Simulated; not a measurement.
## AgAu: the effect of target pressure

Crystal: AgAu.

```
CELL_PARAMETERS angstrom
2.93517 0.00000 0.00000
-1.46758 2.54193 0.00000
0.00000 0.00000 4.69691
ATOMIC_POSITIONS crystal
Au 0.66667 0.33333 0.00000
Ag 0.00000 0.00000 0.50000
```

The cell comes from a database or a generator and needn't be the stable form of this composition.

Alike in all runs:

* Program: an electronic-structure code
* Task: relaxation of cell and atoms
* Functional: PBEsol
* Potentials or basis: all-electron LAPW, scalar-relativistic
* Basis error allowed: 0.001 eV/atom
* k mesh: 10 × 10 × 6
* Occupations: fermi-dirac, width 0.05 eV
* Spin: no spin polarisation

Each run relaxes the cell or the atoms first.

Q: One run gave: relaxed volume 15.19 Å³/atom. Which target pressure did it use?
A. 10 GPa
B. 30 GPa
C. 0 GPa
D. 20 GPa
E. 5 GPa

A: D.

```csv
target pressure,relaxed volume (Å³/atom)
0 GPa,16.85
5 GPa,16.32
10 GPa,15.89
20 GPa,15.19
30 GPa,14.65
```

Caveats: the volume moved by over 15 % (some runs).

Cost: 5 timed runs behind this (PBEsol cell relaxation; inputs of 2 atoms) took 4.1 to 8.9 min of wall time each (median 6.3 min), on one thread of Intel Xeon at 2.5 GHz (Skylake/Cascade Lake). The hosts were shared with other jobs. The program was a development build.
